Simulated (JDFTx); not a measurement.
# MnSe (F-43m) in JDFTx: reference runs

Reference runs on MnSe: the cell as given.

Everything below comes from runs of JDFTx 1.7.0 (patched build). Logs are shortened: lines on timing, memory, paths and dates and some standing lists are left out, and cuts for length are marked. The log counts tension as positive stress, the text compression.

## Step 1: The structure

It takes space group F-43m (No. 216, cubic). Conventional cell: a = 5.820 Å, b = 5.820 Å, c = 5.820 Å, α = 90.00°, β = 90.00°, γ = 90.00°. Around Se (site symmetry -43m) lie 4 Mn at 2.52 Å. Mn (site symmetry -43m) has 4 Se at 2.52 Å as nearest neighbours.

## Step 2: Single point, PBEsol, collinear spin, ferromagnetic start

MnSe.in

```
lattice \
    0.0000000000     5.4991030227     5.4991030227 \
    5.4991030227     0.0000000000     5.4991030227 \
    5.4991030227     5.4991030227     0.0000000000
coords-type Lattice
ion Se     0.7500000000     0.7500000000     0.7500000000 1
ion Mn     0.0000000000     0.0000000000     0.0000000000 1

ion-species pseudo/Se.upf
ion-species pseudo/Mn.upf
elec-cutoff 48 384
elec-ex-corr gga-PBEsol
kpoint-folding 8 8 8
elec-smearing Fermi 0.0018374661
elec-n-bands 25
spintype z-spin
initial-magnetic-moments Mn 4
elec-initial-magnetization 4 no
electronic-SCF nIterations 100 energyDiffThreshold 1e-09
electronic-minimize nIterations 30 energyDiffThreshold 1e-7
converge-empty-states yes
forces-output-coords Cartesian

dump-name run.$VAR
dump End Ecomponents EigStats BandEigs Kpoints Forces Stress ElecDensity Dtot
```

Potentials or basis: PseudoDojo-SR-PBEsol-0.4.1-standard with smoothed tails.

Run with:

```
$ jdftx -c 1 -i MnSe.in -o MnSe.out
```

The log of the run:

```text
*************** JDFTx 1.7.0 (patched build) ***************

Input parsed successfully to the following command list (including defaults):
[... the input with its defaults ...]

---------- Setting up symmetries ----------

Found 48 point-group symmetries of the bravais lattice
Found 24 space-group symmetries with basis
Applied RMS atom displacement 0 bohrs to make symmetries exact.

---------- Initializing the Grid ----------
R =
[            0       5.4991       5.4991  ]
[       5.4991            0       5.4991  ]
[       5.4991       5.4991            0  ]
unit cell volume = 332.587
G =
[  -0.571292   0.571292   0.571292  ]
[   0.571292  -0.571292   0.571292  ]
[   0.571292   0.571292  -0.571292  ]
Minimum fftbox size, Smin = [  72  72  72  ]
Chosen fftbox size, S = [  72  72  72  ]

---------- Initializing tighter grid for wavefunction operations ----------
R =
[            0       5.4991       5.4991  ]
[       5.4991            0       5.4991  ]
[       5.4991       5.4991            0  ]
unit cell volume = 332.587
G =
[  -0.571292   0.571292   0.571292  ]
[   0.571292  -0.571292   0.571292  ]
[   0.571292   0.571292  -0.571292  ]
Minimum fftbox size, Smin = [  52  52  52  ]
Chosen fftbox size, S = [  54  54  54  ]

---------- Exchange Correlation functional ----------
Initalized PBEsol GGA exchange.
Initalized PBEsol GGA correlation.

---------- Setting up pseudopotentials ----------
Width of ionic core gaussian charges (only for fluid interactions / plotting) set to 0

Reading pseudopotential file 'pseudo/Se.upf':
  'Se' pseudopotential, 'PBESOL' functional
  Generated using ONCVPSP code by D. R. Hamann
  16 valence electrons, 3 orbitals, 6 projectors, 1001 radial grid points, with lMax = 2
    3D    l: 2   occupation: 10.0   eigenvalue: -1.952113
    4S    l: 0   occupation:  2.0   eigenvalue: -0.635470
    4P    l: 1   occupation:  4.0   eigenvalue: -0.239251
  Core radius for overlap checks: 1.83 bohrs.

Reading pseudopotential file 'pseudo/Mn.upf':
  'Mn' pseudopotential, 'PBESOL' functional
  Generated using ONCVPSP code by D. R. Hamann
  15 valence electrons, 4 orbitals, 6 projectors, 1001 radial grid points, with lMax = 2
    3S    l: 0   occupation:  2.0   eigenvalue: -3.147368
    3P    l: 1   occupation:  6.0   eigenvalue: -2.002196
    3D    l: 2   occupation:  5.0   eigenvalue: -0.249683
    4S    l: 0   occupation:  2.0   eigenvalue: -0.188339
[... 24 lines left out ...]
Se pseudo-atom occupations:   s ( 2 )  p ( 4 )  d ( 10 )
Mn (M=4) pseudo-atom majority spin occupations:   s ( 1 0.5 )  p ( 3 )  d ( 5 )
Mn (M=4) pseudo-atom minority spin occupations:   s ( 1 0 )  p ( 3 )  d ( 1.5 )
	FillingsUpdate:  mu: +0.930919395  nElectrons: 31.000000  magneticMoment: [ Abs: 0.22738  Tot: +0.22647 ]
LCAOMinimize: Iter:   0  F: -207.4908878372913250  |grad|_K:  1.406e-02  alpha:  1.000e+00
	FillingsUpdate:  mu: +0.916649831  nElectrons: 31.000000  magneticMoment: [ Abs: 0.39546  Tot: +0.39507 ]
LCAOMinimize: Iter:   1  F: -208.1582963630356176  |grad|_K:  1.306e-02  alpha:  9.022e-02  linmin: -5.302e-02  cgtest:  9.433e-01
LCAOMinimize: Encountered beta<0, resetting CG.
[... 30 lines of inner loops ...]
LCAOMinimize: Encountered beta<0, resetting CG.
	FillingsUpdate:  mu: +0.336408780  nElectrons: 31.000000  magneticMoment: [ Abs: 4.94133  Tot: +4.94133 ]
LCAOMinimize: Iter:  12  F: -215.2080066902801718  |grad|_K:  2.075e-07  alpha:  8.946e-01  linmin:  1.035e-04  cgtest: -7.761e-04
LCAOMinimize: Converged (|Delta F|<1.000000e-06 for 2 iters).

-------- Electronic minimization -----------
Will mix electronic density at each iteration.
	FillingsUpdate:  mu: +0.336408780  nElectrons: 31.000000  magneticMoment: [ Abs: 4.94133  Tot: +4.94133 ]
	FillingsUpdate:  mu: +0.318888323  nElectrons: 31.000000  magneticMoment: [ Abs: 4.94133  Tot: +4.94133 ]
SCF: Cycle:  0   F: -215.257990103248119   dF: -4.998e-02   |Residual|: 1.107e-01   |deigs|: 1.289e-01
	FillingsUpdate:  mu: +0.308769844  nElectrons: 31.000000  magneticMoment: [ Abs: 4.83559  Tot: +4.83531 ]
SCF: Cycle:  1   F: -215.264310623748372   dF: -6.321e-03   |Residual|: 4.154e-02   |deigs|: 2.053e-02
	FillingsUpdate:  mu: +0.309153406  nElectrons: 31.000000  magneticMoment: [ Abs: 4.85028  Tot: +4.85007 ]
SCF: Cycle:  2   F: -215.265367417200252   dF: -1.057e-03   |Residual|: 1.532e-02   |deigs|: 6.145e-03
	FillingsUpdate:  mu: +0.309800490  nElectrons: 31.000000  magneticMoment: [ Abs: 4.88462  Tot: +4.88459 ]
SCF: Cycle:  3   F: -215.265453739279565   dF: -8.632e-05   |Residual|: 5.701e-03   |deigs|: 1.969e-03
	FillingsUpdate:  mu: +0.309927635  nElectrons: 31.000000  magneticMoment: [ Abs: 4.89475  Tot: +4.89462 ]
SCF: Cycle:  4   F: -215.265456742254912   dF: -3.003e-06   |Residual|: 2.332e-03   |deigs|: 2.805e-04
	FillingsUpdate:  mu: +0.310065920  nElectrons: 31.000000  magneticMoment: [ Abs: 4.89352  Tot: +4.89344 ]
SCF: Cycle:  5   F: -215.265457837553328   dF: -1.095e-06   |Residual|: 7.295e-04   |deigs|: 2.361e-04
	FillingsUpdate:  mu: +0.310130649  nElectrons: 31.000000  magneticMoment: [ Abs: 4.89195  Tot: +4.89185 ]
SCF: Cycle:  6   F: -215.265458066375373   dF: -2.288e-07   |Residual|: 2.743e-04   |deigs|: 8.134e-05
	FillingsUpdate:  mu: +0.310139643  nElectrons: 31.000000  magneticMoment: [ Abs: 4.89191  Tot: +4.89183 ]
SCF: Cycle:  7   F: -215.265458125732778   dF: -5.936e-08   |Residual|: 1.551e-04   |deigs|: 5.139e-05
	FillingsUpdate:  mu: +0.310161610  nElectrons: 31.000000  magneticMoment: [ Abs: 4.89192  Tot: +4.89183 ]
SCF: Cycle:  8   F: -215.265458153564254   dF: -2.783e-08   |Residual|: 4.596e-05   |deigs|: 4.542e-05
	FillingsUpdate:  mu: +0.310163887  nElectrons: 31.000000  magneticMoment: [ Abs: 4.89194  Tot: +4.89185 ]
SCF: Cycle:  9   F: -215.265458161023645   dF: -7.459e-09   |Residual|: 2.064e-05   |deigs|: 2.020e-05
	FillingsUpdate:  mu: +0.310164267  nElectrons: 31.000000  magneticMoment: [ Abs: 4.89194  Tot: +4.89185 ]
SCF: Cycle: 10   F: -215.265458164845853   dF: -3.822e-09   |Residual|: 1.508e-05   |deigs|: 4.569e-05
	FillingsUpdate:  mu: +0.310165479  nElectrons: 31.000000  magneticMoment: [ Abs: 4.89193  Tot: +4.89184 ]
SCF: Cycle: 11   F: -215.265458165765409   dF: -9.196e-10   |Residual|: 5.161e-06   |deigs|: 2.213e-05
	FillingsUpdate:  mu: +0.310165339  nElectrons: 31.000000  magneticMoment: [ Abs: 4.89193  Tot: +4.89185 ]
SCF: Cycle: 12   F: -215.265458166299027   dF: -5.336e-10   |Residual|: 2.825e-06   |deigs|: 3.113e-05
SCF: Converged (|Delta E|<1.000000e-09 for 2 iters).

Setting wave functions to eigenvectors of Hamiltonian
Converging empty states (this may take a while): |deigs|: 1.354e-04

# Stress tensor in Cartesian coordinates [Eh/a0^3]:
[  1.43083e-06            0            0  ]
[            0  1.43083e-06            0  ]
[            0            0  1.43083e-06  ]

# Ionic positions in lattice coordinates:
ion Se   0.750000000000000   0.750000000000000   0.750000000000000 1
ion Mn   0.000000000000000   0.000000000000000   0.000000000000000 1

# Forces in Cartesian coordinates:
force Se  -0.000000000000000  -0.000000000000000   0.000000000000000 1
force Mn   0.000000000000000   0.000000000000000  -0.000000000000000 1

# Energy components:
   Eewald =     -117.7577466984059100
       EH =       76.2652546913857776
     Eloc =     -213.0830512613981114
      Enl =      -60.0783660426588213
      Exc =      -42.1685109412056747
 Exc_core =       14.6451839874864032
       KE =      126.9120432572839974
-------------------------------------
     Etot =     -215.2651930075123801
       TS =        0.0002651587866396
-------------------------------------
        F =     -215.2654581662990267

IonicMinimize: Iter:   0  F: -215.265458166299027  |grad|_K:  2.968e-35
IonicMinimize: Converged (|grad|_K<1.000000e-04).

#--- Lowdin population analysis ---
# oxidation-state Se -0.841
# magnetic-moments Se +0.235
# oxidation-state Mn +1.000
# magnetic-moments Mn +4.573

Dumping 'run.eigStats' ...
	eMin: -2.689665 at state 0 ( [ +0.000000 +0.000000 +0.000000 ] spin 1 )
	HOMO: +0.310099 at state 56 ( [ +0.125000 +0.500000 -0.375000 ] spin -1 )
	mu  : +0.310165
	LUMO: +0.310650 at state 57 ( [ +0.250000 +0.500000 -0.250000 ] spin -1 )
	eMax: +0.871316 at state 46 ( [ +0.000000 +0.375000 +0.375000 ] spin -1 )
	HOMO-LUMO gap: +0.000551
	Optical gap  : +0.023031 at state 56 ( [ +0.125000 +0.500000 -0.375000 ] spin -1 )
Done!
```

Wall time 8.6 min (1 thread of Intel Xeon at 2.70GHz, shared host); peak memory 0.4 GiB.

Results:

* Free energy: -5857.6715 eV
* Pressure: 0.0 GPa
* Band gap on the k mesh: none (metal or under the smearing width)
* Net moment: 4.89 μB per cell
* Absolute moment: 4.89 μB per cell
* Site moments: Se +0.23; Mn +4.57 μB
* Loewdin charges: Se -0.84; Mn +1.00 e

Caveat: the atomic charges don't sum to the cell's charge; a cell with one magnetic atom can't hold antiferromagnetic order, which such compounds often take; semilocal functionals often make such compounds metallic where correlation or magnetic order opens a gap, which also shifts bond lengths.
